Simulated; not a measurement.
Working through a test of the smearing width of Te2Pt, space group P-3m1

Computed with the Python package of the program (0.2.0).

The script reads `te2pt.xyz`:
```text
3
Lattice="4.01 0.0 0.0 -2.005 3.47276187 0.0 0.0 0.0 5.201" Properties=species:S:1:pos:R:3 pbc="T T T"
Te   -0.00000000    2.31517458    1.30025000
Te    2.00500000    1.15758729    3.90075000
Pt    0.00000000    0.00000000    0.00000000
```

The cells in order, each with its output:

```python
from dataclasses import dataclass

import dft as az
import matplotlib.pyplot as plt
```

```python
@dataclass(frozen=True)
class Settings:
    kgrid: tuple[int, ...] = (4, 4, 3)
    functional: str = "lda"
    tolerance: float = 1e-06
    n_empty: int = 12


cfg = Settings()
```

```python
te2pt = az.Crystal.from_extxyz("te2pt.xyz")

te2pt.resolved().sites[-1]
```

    Site(symbol='Pt', position=(0.0, 0.0, 0.0), moment=None, axis=None, held=None, saved=None)

```python
calc = (
    te2pt.calculation()
    .pseudopotentials("paw")
    .accuracy("low")
    .kpoints(*cfg.kgrid)
    .functional(cfg.functional)
    .scf(tolerance=cfg.tolerance, extra_bands=cfg.n_empty)
)
```

```python
rows = []
for value in [0.5, 0.3, 0.2, 0.1]:
    summary = calc.occupations("fermi_dirac", width=value).run(threads=1).report
    rows.append((value, summary["free_energy_ev"] / len(summary["lattice"]["sites"]), summary["n_iterations"], summary["n_kpoints"]))
```

    DeckWarning: basis.ecutwfc = 420 eV, auto-derived from the records' recommended cutoffs: set by Te (normal level)

```python
print("  width (eV)   F/atom (eV)    iterations      k-points")
for row in rows:
    print(f"{str(row[0]):>12s}  {row[1]:12.5f}  {row[2]:12d}  {row[3]:12d}")
```

      width (eV)   F/atom (eV)    iterations      k-points
             0.5   -8633.70687             6             9
             0.3   -8633.60106             6             9
             0.2   -8633.57541             6             9
             0.1   -8633.56457             6             9

```python
# differences from the last row
for row in rows[:-1]:
    shift = 1000 * (row[1] - rows[-1][1])
    print(f"{row[0]}: {shift:+.2f} meV/atom" + ("  (within 5 meV)" if abs(shift) < 5 else ""))
plt.figure(figsize=(4.5, 3))
plt.plot([str(row[0]) for row in rows], [1000 * (row[1] - rows[-1][1]) for row in rows], "o-")
plt.xlabel("width (eV)")
plt.ylabel("F - F(last) (meV/atom)")
plt.tight_layout()
plt.savefig("smear.png", dpi=100)
```

    0.5: -142.30 meV/atom
    0.3: -36.49 meV/atom
    0.2: -10.84 meV/atom

Going from 0.1 to 0.5 eV changes F by -142.3 meV an atom. 

Caveats:
- The mesh is modest for a metal, so energies can be off by several to tens of meV an atom and pressures by half a GPa or more; differences at equal mesh fare better.
- The smearing is wide enough that free energy and stress hold a thermal part of the electrons.
- Of the deposited cell: the entry's cell lengths or inner coordinates differ somewhat from later room-temperature determinations.
- The narrowest width needs the finest mesh, so the last row is no converged reference.
- Spin-orbit coupling, which matters for elements this heavy, is left out.
- The structure is a deposited one; some such entries were measured under pressure or heat, so a shift against it needn't be the functional's error alone.
- Warnings are shown shortened and without file and line.
- Run time: 4.6 s on 1 thread of Arm Neoverse V2, with other jobs on the host, peak memory 0.42 GiB.
